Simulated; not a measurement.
ThH2:

```
Th H
1.0
    -2.05000    2.05000    2.51500
     2.05000   -2.05000    2.51500
     2.05000    2.05000   -2.51500
Th H
1 2
Direct
  0.00000 0.00000 0.00000
  0.25000 0.75000 0.50000
  0.75000 0.25000 0.50000
```

Base run:

| Item | Value |
| --- | --- |
| Program | unnamed code |
| Functional | BLYP |
| Potentials or basis | built-in PAW |
| Cutoff | 420 eV (not typed: the program's choice for these potentials) |
| k mesh | 9 × 9 × 9 |
| Occupations | fermi-dirac, width 0.05 eV |
| Spin | no spin polarisation |

Its results: band gap on the k mesh none (metal or under the smearing width); pressure 0.5 GPa.

Q: After a change of settings the same cell gave: band gap on the k mesh none (metal or under the smearing width); pressure -1.9 GPa. Which change was it?
A. functional from BLYP to PBE
B. functional from BLYP to PBE; k mesh from 9 × 9 × 9 to 7 × 7 × 7
C. functional from BLYP to RPBE
D. functional from BLYP to r2SCAN; cutoff from 420 eV (not typed: the program's choice for these potentials) to 500 eV (not typed: the program's choice for these potentials)

A: C.

Caveats: spin-orbit coupling is left out, which moves the levels of the heavy elements; the PAW data sets come from PBE, with cores solved anew for the run's functional, which leaves a small shift of forces and pressure.

Cost: 8 timed runs behind this (inputs of 3 atoms) needed 1.8 to 6 s of wall time each (median 2.5 s), on 2 threads of Arm Neoverse V1. Of these: PBE band structure (2 runs), 1.8 to 2.4 s each; BLYP band structure, 3.2 s; RPBE band structure, 3.2 s; r2SCAN band structure, 6 s. This isn't a like-for-like benchmark. The hosts were shared, and the program was a development build.
